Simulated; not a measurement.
Al$_{2}$Os: what changed settings do

All trials start from this input:

```yaml
crystal:
  lattice:
    - [-1.5776634096, 1.5776634096, 4.1512701384]
    - [1.5776634096, -1.5776634096, 4.1512701384]
    - [1.5776634096, 1.5776634096, -4.1512701384]
  atoms:
    - { symbol: Al, position: [0.33866814, 0.33866814, 0.0] }
    - { symbol: Al, position: [0.66133186, 0.66133186, 0.0] }
    - { symbol: Os, position: [0.0, 0.0, 0.0] }
basis:
  ecutwfc: 420
kpoints:
  mp_grid: { grid: [6, 6, 6] }
hamiltonian:
  xc: pbe
scf:
  occupations: { method: gaussian, width: 0.1 }
output:
  forces: true
  stress: true
  eigenvalues: true
```

Command:

```bash
dft run input.yaml --threads 1 --pin off --max-ram 1331MiB --backend cpu --events-out ev --progress --plain --runs-dir out
```

The run converges in 6 SCF iterations on 30 irreducible k-points: pressure 4.52 GPa, largest force 0.121 eV/Å, gap on the sampled k-points 0.49 eV.

Settings here are deliberately varied, not converged. Each trial's input is given as a difference from the reference's; energies are extrapolated to zero smearing where there is one, and pressure is positive in compression.

Trial 1:

```diff
 basis:
-  ecutwfc: 420
+  ecutwfc: 270
+relax:
+  adjacent_minimum: "off"
+  f_tol: 0.02
+  max_steps: 10
```

The relaxation ends after 3 steps and 18 SCF iterations, 0.34 meV per atom in free energy under its start, at 13.78 Å³/atom: energy 237 meV per atom above the reference, pressure 5.46 GPa, gap on the sampled k-points 0.48 eV. It warns that the cutoff lies under the recommended one, 420 eV for these potentials; that the SCF threshold is loose for the stress.

Trial 2 (atoms moved):

```diff
 crystal:
   atoms:
-    - { symbol: Al, position: [0.33866814, 0.33866814, 0.0] }
-    - { symbol: Al, position: [0.66133186, 0.66133186, 0.0] }
-    - { symbol: Os, position: [0.0, 0.0, 0.0] }
+    - { symbol: Al, position: [0.3503883536, 0.3407676151, 0.0146066959] }
+    - { symbol: Al, position: [0.6595178138, 0.6654127386, 0.0056420695] }
+    - { symbol: Os, position: [0.0093279713, -0.0081743296, -0.0076776052] }
 hamiltonian:
+  dispersion: d3bj
```

The run converges in 6 SCF iterations on 112 irreducible k-points: pressure -0.74 GPa, largest force 0.731 eV/Å, gap on the sampled k-points 0.48 eV.

Trial 3:

```diff
 kpoints:
-  mp_grid: { grid: [6, 6, 6] }
+  mp_grid: { grid: [4, 4, 4], shift: [0.5, 0.5, 0.5] }
 hamiltonian:
+  dispersion: d3bj
 scf:
-  occupations: { method: gaussian, width: 0.1 }
+  occupations: { method: methfessel_paxton, width: "0.01 Ry" }
 output:
-  stress: true
+  stress: false
```

The run converges in 5 SCF iterations on 11 irreducible k-points: largest force 0.166 eV/Å, gap on the sampled k-points 1.00 eV.

Trial 4 (origin moved):

```diff
 crystal:
   atoms:
-    - { symbol: Al, position: [0.33866814, 0.33866814, 0.0] }
-    - { symbol: Al, position: [0.66133186, 0.66133186, 0.0] }
-    - { symbol: Os, position: [0.0, 0.0, 0.0] }
+    - { symbol: Al, position: [1.16366814, 0.93466814, 0.626] }
+    - { symbol: Al, position: [1.48633186, 1.25733186, 0.626] }
+    - { symbol: Os, position: [0.825, 0.596, 0.626] }
 basis:
-  ecutwfc: 420
+  ecutwfc: 170
 kpoints:
-  mp_grid: { grid: [6, 6, 6] }
+  mp_grid: { kspacing: 1.1 }
 scf:
-  occupations: { method: gaussian, width: 0.1 }
+  occupations: { method: cold, width: 0.013 }
+  n_extra_bands: 5
```

The run converges in 7 SCF iterations on 6 irreducible k-points: energy 6.40 eV per atom above the reference, pressure 6.91 GPa (unreliable at so low a cutoff), largest force 0.127 eV/Å (unreliable too), gap on the sampled k-points 0.97 eV. It warns that the cutoff lies under the recommended one, 420 eV for these potentials.

Trial 5:

```diff
 crystal:
   atoms:
-    - { symbol: Os, position: [0.0, 0.0, 0.0] }
+    - { symbol: Os, position: [0.0, 0.0, 0.0], spin: 5.0 }
 kpoints:
-  mp_grid: { grid: [6, 6, 6] }
+  mp_grid: { grid: [4, 4, 4] }
 scf:
-  occupations: { method: gaussian, width: 0.1 }
+  occupations: { method: fermi_dirac }
+  lower_state_search: "off"
+  mixing: { preconditioner: kerker_dos }
+  initial_density: { chi_scale: 0, normalization: atom }
+  max_iter: 59
 output:
+  populations: true
+magnetization:
+  spin_polarized: true
```

The run converges in 16 SCF iterations on 13 irreducible k-points: energy 20.9 meV per atom above the reference, pressure 4.66 GPa, largest force 0.187 eV/Å, cell moment 0.00 μB. It warns that the starting moments were lost.

Trial 6 (volume scaled):

```diff
 crystal:
   lattice:
-    - [-1.5776634096, 1.5776634096, 4.1512701384]
-    - [1.5776634096, -1.5776634096, 4.1512701384]
-    - [1.5776634096, 1.5776634096, -4.1512701384]
+    - [-1.495056274, 1.495056274, 3.9339078462]
+    - [1.495056274, -1.495056274, 3.9339078462]
+    - [1.495056274, 1.495056274, -3.9339078462]
 kpoints:
-  mp_grid: { grid: [6, 6, 6] }
+  mp_grid: { grid: [4, 4, 4] }
+relax:
+  adjacent_minimum: "off"
+  f_tol: 0.02
+  max_steps: 30
+  cell: { fix: [shape] }
```

The relaxation ends after 8 steps and 52 SCF iterations, 333 meV per atom in free energy under its start, at 14.08 Å³/atom: energy 15.5 meV per atom above the reference, pressure 0.01 GPa, gap on the sampled k-points 0.52 eV.

Trial 7:

```diff
 kpoints:
-  mp_grid: { grid: [6, 6, 6] }
+  mp_grid: { grid: [2, 2, 2] }
 hamiltonian:
+  hubbard: { sites: [{ species: Os, l: d, u_eff: 4.5 }] }
 scf:
+  mixing: { algorithm: broyden }
+  max_iter: 65
```

The run converges in 8 SCF iterations on 4 irreducible k-points: pressure 8.43 GPa, largest force 0.147 eV/Å, gap on the sampled k-points 1.85 eV. Under a U the state reached may not be the lowest.

Trial 8:

```diff
-basis:
-  ecutwfc: 420
+basis: {}
 hamiltonian:
-  xc: pbe
+  xc: blyp
+  hubbard: { sites: [{ species: Os, l: d, u: 3.1, j: 0.61 }] }
 output:
-  stress: true
+  stress: false
```

The run converges in 7 SCF iterations on 30 irreducible k-points: largest force 0.005 eV/Å, gap on the sampled k-points 0.54 eV. Forces of BLYP on these PAW sets can be off by 10 %.

Wall-clock times with 3 atoms in the input: PBE single point (3 runs), 1.1 to 5.1 s each; PBE+U single point, 3.4 s; PBE relaxation, 5.4 s; BLYP+U single point, 5.8 s; PBE+D3(BJ) single point (2 runs), 1.4 to 11 s each; PBE cell relaxation, 13 s. They ran on one thread (processor not recorded). The times give a sense of scale, and aren't a controlled comparison. The program was a development build.
